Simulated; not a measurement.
Start of a relaxation, 1 BF3 a cell, upright, over a bridge Sn-Sn site (Sn, Fd-3m (No. 227), (1 1 0) face):

```xyz
16
Lattice="9.2964 0.0000 0.0000 0.0000 6.5736 0.0000 0.0000 0.0000 24.6282" Properties=species:S:1:pos:R:3 pbc="T T T"
Sn    2.3241    0.0000    8.0000
Sn    6.9723    0.0000    8.0000
Sn    4.6482    1.6434    8.0000
Sn    0.0000    1.6434    8.0000
Sn    4.6482    3.2786   10.3421
Sn    0.0000    3.2786   10.3421
Sn    6.9723    4.9383   10.3421
Sn    2.3241    4.9383   10.3421
Sn    6.9723    0.0212   12.6694
Sn    2.3241    0.0212   12.6694
Sn    0.0000    1.6222   12.6694
Sn    4.6482    1.6222   12.6694
B     6.4030    0.6309   15.9094
F     6.4030    0.6309   17.2294
F     5.8338   -0.3604   15.2494
F     6.9723    1.6222   15.2494
```

The calculation used DFT PBE+D3(BJ), scalar-relativistic, plane waves, PAW. Plane waves to 420 eV, a k mesh through Γ of 2×3×1 on the computed 16-atom cell and Gaussian smearing (0.10 eV); no spin polarisation. The cell repeats along c with a dipole correction in the vacuum.

Atoms 1, 2, 3, 4 (counted from 1) are held. The cell is fixed. Force threshold 0.04 eV/Å.

**Question.** Where does it end?

**Answer.** The energy falls by 2.143 eV in 48 steps, to:

```
CELL_PARAMETERS angstrom
9.29642 0.00000 0.00000
0.00000 6.57356 0.00000
0.00000 0.00000 24.62821
ATOMIC_POSITIONS crystal
Sn 0.25000 0.00000 0.32483
Sn 0.75000 0.00000 0.32483
Sn 0.50000 0.25000 0.32483
Sn 0.00000 0.25000 0.32483
Sn 0.51030 0.68353 0.36364
Sn 0.00429 0.69769 0.34138
Sn 0.78927 0.69591 0.43452
Sn 0.25146 0.79293 0.43522
Sn 0.85762 0.14633 0.44189
Sn 0.32968 0.11504 0.51467
Sn 0.17170 0.32988 0.42783
Sn 0.55450 0.32021 0.44371
B 0.66191 0.08256 0.60338
F 0.57728 0.10529 0.64615
F 0.67384 0.90249 0.57956
F 0.73863 0.23848 0.58529
```

The end is the local minimum or symmetric point that this start leads to. Slab atoms move by up to 2.7 Å, so the face has restacked or been rebuilt, and the fall in energy includes that. The slab is only 4.6 Å thick, so the energy isn't converged with thickness.

Cost: 1 run of about 38 core-minutes, on Intel Xeon 6975P-C (Granite Rapids) (shared hosts).